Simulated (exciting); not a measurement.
A run of exciting sodium:

The input input.xml:

```xml
<input>
  <title>CuPd</title>
  <structure speciespath="./" tshift="false" cartesian="true">
    <crystal scale="1.88972612463">
      <basevect>1.517327000000 -2.196970000000 0.000000000000</basevect>
      <basevect>1.517327000000 2.196970000000 0.000000000000</basevect>
      <basevect>0.000000000000 0.000000000000 4.187999000000</basevect>
    </crystal>
    <species speciesfile="Pd.xml" rmt="2.3">
      <atom coord="2.867332471500 0.000000000000 3.957085560103"/>
    </species>
    <species speciesfile="Cu.xml" rmt="2">
      <atom coord="0.000000000000 0.000000000000 0.000000000000"/>
    </species>
  </structure>
  <groundstate do="fromscratch" ngridk="11 11 7" rgkmax="8" gmaxvr="14" lmaxapw="10" lmaxmat="10" lmaxvr="7" xctype="LDA_PW" stype="Gaussian" swidth="0.00367493" nempty="18" ValenceRelativity="iora*" epsengy="1e-07" epspot="1e-05" maxscl="60" outputlevel="normal"/>
  <properties>
    <bandstructure>
      <plot1d>
        <path steps="60">
          <point coord="0 0 0" label="G"/>
          <point coord="0.3692477319 0.3692477319 0" label="X"/>
          <point coord="0 0.5 0" label="S"/>
          <point coord="0 0.5 0.5" label="R"/>
          <point coord="0.3692477319 0.3692477319 0.5" label="A"/>
          <point coord="0 0 0.5" label="Z"/>
          <point coord="0 0 0" label="G"/>
          <point coord="-0.5 0.5 0" label="Y"/>
          <point coord="-0.3692477319 0.6307522681 0" label="X1"/>
          <point coord="-0.3692477319 0.6307522681 0.5" label="A1"/>
          <point coord="-0.5 0.5 0.5" label="T"/>
          <point coord="-0.5 0.5 0" label="Y" breakafter="true"/>
          <point coord="0 0 0.5" label="Z"/>
          <point coord="-0.5 0.5 0.5" label="T"/>
        </path>
      </plot1d>
    </bandstructure>
    <dos nwdos="300" winddos="-0.6 0.5" inttype="tetra" ngrdos="100" nsmdos="1"/>
  </properties>
</input>
```

Potentials or basis: all-electron LAPW+lo, shipped species files, valence relativity iora*.

The run is started by

```console
$ OMP_NUM_THREADS=1 exciting_smp
```

Hardware: 1 thread of Intel(R) Xeon(R) Platinum 8488C (Sapphire Rapids) (shared host).

Task: Estimate the wall time of this run.

Result: Run time: 3.4 min on 1 thread of Intel(R) Xeon(R) Platinum 8488C (Sapphire Rapids) (shared host), peak memory 0.12 GiB. Counts: scf iterations 21, plane waves 214.
